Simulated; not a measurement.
**Rb₂ThF₆: reading a single point**

```yaml
crystal:
  lattice:
    - [3.40979, 5.90593, 0.00000]
    - [-3.40979, 5.90593, 0.00000]
    - [0.00000, 0.00000, 3.81299]
  atoms:
    - { symbol: F, position: [0.22000, 0.78000, 0.50000] }
    - { symbol: F, position: [0.78000, 0.00000, 0.50000] }
    - { symbol: F, position: [0.00000, 0.22000, 0.50000] }
    - { symbol: Rb, position: [0.33330, 0.33340, 0.50000] }
    - { symbol: Rb, position: [0.66670, 0.66660, 0.50000] }
    - { symbol: F, position: [0.64000, 0.36000, 0.00000] }
    - { symbol: F, position: [0.36000, 0.00000, 0.00000] }
    - { symbol: F, position: [0.00000, 0.64000, 0.00000] }
    - { symbol: Th, position: [0.00000, 0.00000, 0.00000] }
```

Single point with PBE, no spin polarisation. Cutoff 420 eV, PAW datasets, 5×5×7 Γ-centred k mesh, fermi-dirac filling (width 0.1 eV).

Problem. What does the stress say?

Solution. The pressure is -0.4 GPa (compression positive), so with the atoms held at these fractions the cell is close to zero pressure; the forces are large, so a full relaxation may end otherwise. The principal stresses -1.0, -1.0, 0.8 GPa differ, so its shape would change too.

Problem. Give the Bader charges.

Solution. Bader charges in e: Rb +0.89, Th +2.94, F -0.79. In the mean Th gives up most and F takes most.

Problem. What is the character of the valence top and the conduction bottom?

Solution. Within 0.7 eV of the edges, the states project mainly on F p (95 %) below the gap and on Th f (92 %) above it.

Problem. Is there a gap, and of what kind?

Solution. The gap is 5.70 eV, indirect (the least direct gap found is 5.79 eV).

Problem. Which atom feels the largest force, and which way?

Solution. The largest is on F8 (and as large on other atoms): 1.14 eV/Å, components (-0.57, 0.99, 0.00). It makes 0° with the line to a nearest neighbour, Th9 at 2.46 Å, pointing towards it.

Problem. What do density and ELF say about some of the short contacts?

Solution. F–Th at 2.43 Å: least valence density 0.40 e/Å³ and ELF 0.17 there. F–F at 2.60 Å: least valence density 0.14 e/Å³ and ELF 0.05 there, a closed-shell (ionic or weak) contact. F–Rb at 2.74 Å: least valence density 0.13 e/Å³ and ELF 0.04 there, a closed-shell (ionic or weak) contact. Both are smooth PAW fields, read partly inside the augmentation spheres.

Problem. Is it stable against the elements?

Solution. -3.54 eV an atom against the elements' usual phases (free molecules for gases, crystals otherwise, with no correction for O₂ or N₂), so it is bound against them; other compounds may still compete. Relaxing would lower it.

Origin: a database entry at a rescaled volume. Caveats: no spin-orbit coupling, which can shift this gap by tenths of an eV.

The run behind this (9 atoms in its input) took 80 s on one thread (processor not recorded). The program was a development build.
